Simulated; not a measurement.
# GaN (P6_3mc): further runs

One crystal, GaN, is run at these levels: revPBE; tasks: single point, equation of state.

All numbers are computed with an electronic-structure code; they aren't measurements. Logs are shortened: lines on timing, memory, paths and dates and some standing lists are left out, and cuts for length are marked.

## 1. The crystal as given

It takes space group P6_3mc (No. 186, hexagonal). The conventional cell has a = 3.180 Å, b = 3.180 Å, c = 5.166 Å, α = 90.00°, β = 90.00°, γ = 120.00°. Ga (site symmetry 3m) is surrounded by 4 N at 1.94 to 1.95 Å. N (site symmetry 3m) is surrounded by 4 Ga at 1.94 to 1.95 Å.

## 2. Single point, revPBE, 10.63 Å³/atom (volume scaled by 0.94)

Input file input.yaml:

```yaml
crystal:
  lattice:
    - [3.1150838257, 0.0, 0.0]
    - [-1.5575419129, 2.697741728, 0.0]
    - [0.0, 0.0, 5.0605418376]
  atoms:
    - { symbol: Ga, position: [0.6666666667, 0.3333333333, 0.5] }
    - { symbol: Ga, position: [0.3333333333, 0.6666666667, 0.0] }
    - { symbol: "N", position: [0.6666666667, 0.3333333333, 0.875] }
    - { symbol: "N", position: [0.3333333333, 0.6666666667, 0.375] }
hamiltonian:
  xc: revpbe
  pseudopotentials: { kind: paw }
kpoints:
  mp_grid: { grid: [10, 10, 5] }
scf:
  occupations: { method: fermi_dirac, width: 0.05 }
output:
  forces: true
  stress: true
  eigenvalues: true
```

Potentials or basis: built-in PAW.

Run with:

```
$ dft run input.yaml --threads 2 --pin off --max-ram 5120MiB --backend cpu --events-out ev --progress --plain --runs-dir out
```

Output:

```text
Warning: RAYON_NUM_THREADS=2 ignored (pool sized by the plan → 2); use --threads N
Engine: dft, x86_64-unknown-linux-gnu
Pseudopotentials: kind: paw
Pseudopotential: Ga, paw, valence charge 13, recommended cutoff 420 eV (normal), Ga.paw
Pseudopotential: N, paw, valence charge 5, recommended cutoff 420 eV (normal), N.paw
Functional definition: revPBE
  parameter kappa = 1.245
  parameter beta = 0.06672455060314922
  exchange = pbe_x(kappa = kappa, mu = beta*pi^2/3)
  correlation = pbe_c(beta = beta)
Crystal: 4 atoms, lattice volume = 42.527 Å³
Basis set: ecut = 420 eV, 833 PW (Γ), exchange–correlation on 48×48×72 points (8 copies of the dense FFT grid, shifted against one another)
Bands: 22, of which v1, the nominal top of the filled ones, is band 18 counted from 1 (17 counted from 0)
Symmetry: 12 space group operations
Space group: P63mc (ITA 186), of the structure as read, at distance tolerance 3.5e-5 Å
k-points: 42 of 500 (time reversal used)
Non-local potential: Ga, projectors of the file, l = 0: 2, l = 1: 2, l = 2: 3, l = 3: 1
Non-local potential: N, projectors of the file, l = 0: 2, l = 1: 2, l = 2: 1
PAW form: soft (Blöchl's): semilocal exchange-correlation on the pseudo side does not see the compensation charge
PAW frozen core: Ga, regenerated for the run's functional, and the local potential with it (the file was generated under x = pbe(κ = 0.804, μ = 0.2195149727645171), c = pbe(β = 0.06672455060314922))
PAW frozen core: N, regenerated for the run's functional, and the local potential with it (the file was generated under x = pbe(κ = 0.804, μ = 0.2195149727645171), c = pbe(β = 0.06672455060314922))
PAW one-centre angular grid: Ga, 590 points (default); XC on 64 Gauss nodes
PAW one-centre angular grid: N, 110 points (default); XC on 64 Gauss nodes
Initial density: superposition of atomic densities (neutral atoms: chi_scale 0, normalization atom), corrected by the library's trained network
Initial wavefunctions: pseudopotential atomic-orbital guess
Functional: x = revpbe(κ = 1.245, μ = 0.2195149727645171), c = pbe(β = 0.06672455060314922)
SCF iter   1: F=—  HF=-8345.522824 eV  |F-HF|=—  |Δ(HF+E_count)|=         —  Δρ=2.85e-3  dr2=1.38e-3  ethr=1.77e-3  ⟨swp⟩=5.1  Hψ=3757  notcnv=0
preconditioner: auto → Resta (q_TF=auto, 2.654 Å⁻¹)  ε∞=5.0  [insulator: Δε(μ)=2.408 eV  Ē_g=17.163 eV  σ=0.050 eV  W_gap=1.00  n_scr=22 (ndim 8)  ℏωp=34.2 eV  f_vac=0.004  D(μ)=0.00/eV (n_scr^D=0)  ε∞_Penn≈5.0]
SCF iter   2: F=—  HF=-8345.522770 eV  |F-HF|=—  |Δ(HF+E_count)|=   5.38e-5  Δρ=1.20e-3  dr2=3.33e-4  ethr=3.84e-6  ⟨swp⟩=2.0  Hψ=1962  notcnv=0
SCF iter   3: F=—  HF=-8345.522841 eV  |F-HF|=—  |Δ(HF+E_count)|=   7.11e-5  Δρ=7.65e-4  dr2=1.12e-4  ethr=9.24e-7  ⟨swp⟩=3.0  Hψ=1845  notcnv=0
SCF iter   4: F=—  HF=-8345.522907 eV  |F-HF|=—  |Δ(HF+E_count)|=   6.60e-5  Δρ=1.07e-4  dr2=5.65e-6  ethr=3.12e-7  ⟨swp⟩=2.6  Hψ=1587  notcnv=0
SCF iter   5: F=—  HF=-8345.522894 eV  |F-HF|=—  |Δ(HF+E_count)|=   1.33e-5  Δρ=5.55e-5  dr2=9.78e-7  ethr=1.57e-8  ⟨swp⟩=2.0  Hψ=1338  notcnv=0
SCF iter   6: F=-8345.522896 eV  HF=-8345.522896 eV  |F-HF|=5.72e-8  |Δ(HF+E_count)|=   2.19e-6  Δρ=9.23e-6  dr2=3.78e-8  ethr=2.78e-10  ⟨swp⟩=3.6  Hψ=4280  notcnv=0
SCF 1 converged in 6 iterations: F = -8345.522896 eV  dr2 = 3.78e-8
SCF converged after 6 iterations
Free energy (F): -8345.522896 eV
Harris-Foulkes:  -8345.522896 eV  (|F-HF|=5.72e-8)
Internal energy: -8345.522896 eV  (E = F + TS)
E sigma→0 (E₀):  -8345.522896 eV
Fermi energy:    12.169475 eV
--- Per-component energies (eV) ---
  E_band       = 29.400572
  E_kinetic    = 500.963249
  E_local      = -3790.535531  (includes V_loc(G=0)·N_el)
  E_nonlocal   = 947.971161
  E_hartree    = 1756.705818
  E_xc         = -260.300324
  E_vxc        = -271.350408  (∫ρ·V_xc dr)
  E_paw        = -4249.945296  (= ΣΔE_a)
  E_vpaw       = -871.053604  (= ΣTr[D̂ρ^β])
  E_aug_tail   = -0.000079  (compensation charges beyond the density's cutoff)
  E_ewald      = -3250.175457
  E_core_change = -0.206438  (= ΣΔE_core)
  E_smearing   = -0.000000  (= −TS)
  E_closure    = -0.000000  (closes the sum)
  Σ components = -8345.522896   (vs F -8345.522896, Δ=0.00e0)
--- Forces (eV/Å), atoms counted from 1 ---
  atom   1  Ga     0.00000000     0.00000000    -0.15918435
  atom   2  Ga     0.00000000    -0.00000000    -0.15918435
  atom   3  N      0.00000000     0.00000000     0.15918293
  atom   4  N      0.00000000    -0.00000000     0.15918293
  max |Σ_I F_I| component: 2.84e-6 eV/Å
--- Stress (GPa, compression-positive) ---
       24.129258       0.000000       0.000000
        0.000000      24.129258      -0.000000
       -0.000000       0.000000      26.863901
  P = ⅓ Tr σ = 25.0408 GPa (250.408 kbar)
--- Band table (eV; the first three rows and the last of 42) ---
  k-point 0: bands = ["-5.7186", "-4.5804", "-2.6398", "-2.6151", "-2.6151", "-2.5374", "-2.5374", "-2.3036", "-2.3036", "-2.1832", "-2.1832", "-0.9435", "3.3882", "9.7915", "9.7915", "10.8699", "10.9330", "10.9330", "13.3372", "15.6888", "20.6124", "21.2759"]
  k-point 1: bands = ["-5.5882", "-4.6480", "-2.6123", "-2.6123", "-2.6111", "-2.5491", "-2.5491", "-2.2878", "-2.2878", "-2.1908", "-2.1908", "-1.3913", "4.2014", "9.8235", "9.8959", "9.8959", "10.8196", "10.8196", "14.1778", "15.7617", "20.3357", "21.3153"]
  k-point 2: bands = ["-5.2524", "-4.8797", "-2.5999", "-2.5999", "-2.5756", "-2.5756", "-2.4708", "-2.2513", "-2.2513", "-2.2144", "-2.2144", "-2.0758", "5.9574", "7.9564", "10.1736", "10.1736", "10.5265", "10.5265", "15.3093", "15.8101", "19.8811", "20.1358"]
  k-point 41: bands = ["-4.3960", "-4.3716", "-2.5076", "-2.4823", "-2.4644", "-2.3992", "-2.2944", "-2.2929", "-2.2469", "-2.2353", "-0.6190", "-0.4847", "4.4491", "4.5934", "6.1928", "6.9888", "8.9853", "9.2980", "17.5157", "17.6894", "18.6394", "19.0929"]
```

Run time: 8.6 s. Hardware: 2 threads of Intel Xeon at 2.50GHz (Skylake/Cascade Lake), shared host; peak memory 0.37 GiB.

Results:

* Free energy: -8345.5229 eV
* Pressure: 25.0 GPa
* Largest force: 0.159 eV/Å
* Band gap on the k mesh: 2.40 eV, direct

Caveat: odd divisions of the mesh miss points on the zone boundary, where band edges often lie, so the gap on the mesh can be too wide; the pressure holds a Pulay correction of +0.5 GPa for the finite cutoff; the PAW data sets come from PBE, with cores solved anew for the run's functional, which leaves a small shift of forces and pressure.

## 3. Single point, revPBE, 10.86 Å³/atom (volume scaled by 0.96)

Edit input.yaml of step 2 so:

```diff
@@ -2,5 +2,5 @@
   lattice:
-    - [3.1150838257, 0.0, 0.0]
-    - [-1.5575419129, 2.697741728, 0.0]
-    - [0.0, 0.0, 5.0605418376]
+    - [3.1370217585, 0.0, 0.0]
+    - [-1.5685108793, 2.7167405351, 0.0]
+    - [0.0, 0.0, 5.0961806304]
   atoms:
```

Potentials or basis: built-in PAW.

Run with:

```
$ dft run input.yaml --threads 2 --pin off --max-ram 5120MiB --backend cpu --events-out ev --progress --plain --runs-dir out
```

It took 7.8 s on 2 threads of Intel Xeon at 2.50GHz (Skylake/Cascade Lake), shared host; peak memory 0.37 GiB.

Results (log left out):

| Quantity | Value |
| --- | --- |
| Free energy | -8345.6488 eV |
| Pressure | 19.6 GPa |
| Largest force | 0.153 eV/Å |
| Band gap on the k mesh | 2.26 eV, direct |

Caveat: odd divisions of the mesh miss points on the zone boundary, where band edges often lie, so the gap on the mesh can be too wide; the pressure holds a Pulay correction of +0.5 GPa for the finite cutoff; the PAW data sets come from PBE, with cores solved anew for the run's functional, which leaves a small shift of forces and pressure.

## 4. Single point, revPBE, 11.08 Å³/atom (volume scaled by 0.98)

Edit input.yaml of step 3 so:

```diff
@@ -2,5 +2,5 @@
   lattice:
-    - [3.1370217585, 0.0, 0.0]
-    - [-1.5685108793, 2.7167405351, 0.0]
-    - [0.0, 0.0, 5.0961806304]
+    - [3.158657075, 0.0, 0.0]
+    - [-1.5793285375, 2.7354772688, 0.0]
+    - [0.0, 0.0, 5.1313278144]
   atoms:
```

Run with:

```
$ dft run input.yaml --threads 2 --pin off --max-ram 5120MiB --backend cpu --events-out ev --progress --plain --runs-dir out
```

Wall time 9 s (2 threads of Intel Xeon at 2.50GHz (Skylake/Cascade Lake), shared host); peak memory 0.37 GiB.

It converged, with:

- Free energy: -8345.7457 eV
- Pressure: 14.8 GPa
- Largest force: 0.147 eV/Å
- Band gap on the k mesh: 2.13 eV, direct

Caveat: odd divisions of the mesh miss points on the zone boundary, where band edges often lie, so the gap on the mesh can be too wide; the pressure holds a Pulay correction of +0.5 GPa for the finite cutoff; the PAW data sets come from PBE, with cores solved anew for the run's functional, which leaves a small shift of forces and pressure.

## 5. Single point, revPBE, 11.31 Å³/atom

Edit input.yaml of step 4 so:

```diff
@@ -2,5 +2,5 @@
   lattice:
-    - [3.158657075, 0.0, 0.0]
-    - [-1.5793285375, 2.7354772688, 0.0]
-    - [0.0, 0.0, 5.1313278144]
+    - [3.18, 0.0, 0.0]
+    - [-1.59, 2.753960784, 0.0]
+    - [0.0, 0.0, 5.166]
   atoms:
@@ -21 +21,5 @@
   eigenvalues: true
+  write_density: true
+  write_potential: true
+  elf: true
+  volumetric_format: npy
```

Run with:

```
$ dft run input.yaml --threads 2 --pin off --max-ram 5120MiB --backend cpu --events-out ev --progress --plain --runs-dir out
```

It took 12 s on 2 threads of Intel Xeon at 2.50GHz (Skylake/Cascade Lake), shared host; peak memory 0.38 GiB.

It converged, with:

- Free energy: -8345.8165 eV
- Pressure: 10.4 GPa
- Largest force: 0.141 eV/Å
- Band gap on the k mesh: 1.99 eV, direct

Caveat: odd divisions of the mesh miss points on the zone boundary, where band edges often lie, so the gap on the mesh can be too wide; the pressure holds a Pulay correction of +0.5 GPa for the finite cutoff; the PAW data sets come from PBE, with cores solved anew for the run's functional, which leaves a small shift of forces and pressure.

## 6. Single point, revPBE, 11.54 Å³/atom (volume scaled by 1.02)

Edit input.yaml of step 5 so:

```diff
@@ -2,5 +2,5 @@
   lattice:
-    - [3.18, 0.0, 0.0]
-    - [-1.59, 2.753960784, 0.0]
-    - [0.0, 0.0, 5.166]
+    - [3.2010602164, 0.0, 0.0]
+    - [-1.6005301082, 2.7721994664, 0.0]
+    - [0.0, 0.0, 5.2002129176]
   atoms:
@@ -21,5 +21 @@
   eigenvalues: true
-  write_density: true
-  write_potential: true
-  elf: true
-  volumetric_format: npy
```

Potentials or basis: built-in PAW.

Run with:

```
$ dft run input.yaml --threads 2 --pin off --max-ram 5120MiB --backend cpu --events-out ev --progress --plain --runs-dir out
```

Wall time 7.7 s (2 threads of Intel Xeon at 2.50GHz (Skylake/Cascade Lake), shared host); peak memory 0.37 GiB.

The run converged. Its results:

```yaml
Free_energy: -8345.8637 eV
Pressure: 6.4 GPa
Largest_force: 0.135 eV/Å
Band_gap_on_the_k_mesh: 1.86 eV, direct
```

Caveat: odd divisions of the mesh miss points on the zone boundary, where band edges often lie, so the gap on the mesh can be too wide; the pressure holds a Pulay correction of +0.5 GPa for the finite cutoff; the PAW data sets come from PBE, with cores solved anew for the run's functional, which leaves a small shift of forces and pressure.

## 7. Single point, revPBE, 11.76 Å³/atom (volume scaled by 1.04)

Edit input.yaml of step 6 so:

```diff
@@ -2,5 +2,5 @@
   lattice:
-    - [3.2010602164, 0.0, 0.0]
-    - [-1.6005301082, 2.7721994664, 0.0]
-    - [0.0, 0.0, 5.2002129176]
+    - [3.2218469041, 0.0, 0.0]
+    - [-1.6109234521, 2.7902012661, 0.0]
+    - [0.0, 0.0, 5.2339814801]
   atoms:
@@ -21 +21,5 @@
   eigenvalues: true
+  write_density: true
+  write_potential: true
+  elf: true
+  volumetric_format: npy
```

Run with:

```
$ dft run input.yaml --threads 2 --pin off --max-ram 5120MiB --backend cpu --events-out ev --progress --plain --runs-dir out
```

Wall time 8.2 s (2 threads of Intel Xeon at 2.50GHz (Skylake/Cascade Lake), shared host); peak memory 0.38 GiB.

The run converged. Its results:

* Free energy: -8345.8896 eV
* Pressure: 2.8 GPa
* Largest force: 0.130 eV/Å
* Band gap on the k mesh: 1.73 eV, direct

Caveat: odd divisions of the mesh miss points on the zone boundary, where band edges often lie, so the gap on the mesh can be too wide; the pressure holds a Pulay correction of +0.5 GPa for the finite cutoff; the PAW data sets come from PBE, with cores solved anew for the run's functional, which leaves a small shift of forces and pressure.

## 8. Single point, revPBE, 11.99 Å³/atom (volume scaled by 1.06)

Edit input.yaml of step 7 so:

```diff
@@ -2,5 +2,5 @@
   lattice:
-    - [3.2218469041, 0.0, 0.0]
-    - [-1.6109234521, 2.7902012661, 0.0]
-    - [0.0, 0.0, 5.2339814801]
+    - [3.2423687753, 0.0, 0.0]
+    - [-1.6211843877, 2.8079737278, 0.0]
+    - [0.0, 0.0, 5.2673198406]
   atoms:
```

Run with:

```
$ dft run input.yaml --threads 2 --pin off --max-ram 5120MiB --backend cpu --events-out ev --progress --plain --runs-dir out
```

Run time: 10 s. Hardware: 2 threads of Intel Xeon at 2.50GHz (Skylake/Cascade Lake), shared host; peak memory 0.38 GiB.

It converged, with:

- Free energy: -8345.8964 eV
- Pressure: -0.4 GPa
- Largest force: 0.125 eV/Å
- Band gap on the k mesh: 1.61 eV, direct

Caveat: odd divisions of the mesh miss points on the zone boundary, where band edges often lie, so the gap on the mesh can be too wide; the pressure holds a Pulay correction of +0.4 GPa for the finite cutoff; the PAW data sets come from PBE, with cores solved anew for the run's functional, which leaves a small shift of forces and pressure.

## 9. Equation of state, revPBE

Potentials or basis: built-in PAW.

No new run: the results of the series are fitted here.

What came out:

| Quantity | Value |
| --- | --- |
| Equilibrium volume | 11.96 Å³/atom (rough: see the caveat) |
| Bulk modulus at fixed shape and positions | 164 GPa (rough) |

Energy against volume, from the lowest point:
```
volume (Å³/atom)  energy (meV/atom)
          10.632              93.38
          10.858              61.90
          11.084              37.69
          11.310              19.97
          11.537               8.19
          11.763               1.70
          11.989               0.00
```

Caveat: the potentials were made for another functional, which shifts forces and pressure; the minimum lies near or beyond the end of the volumes run; the cell was scaled at fixed shape and fractional positions, which overstates the stiffness of a crystal with free parameters, most of all of layers and chains.
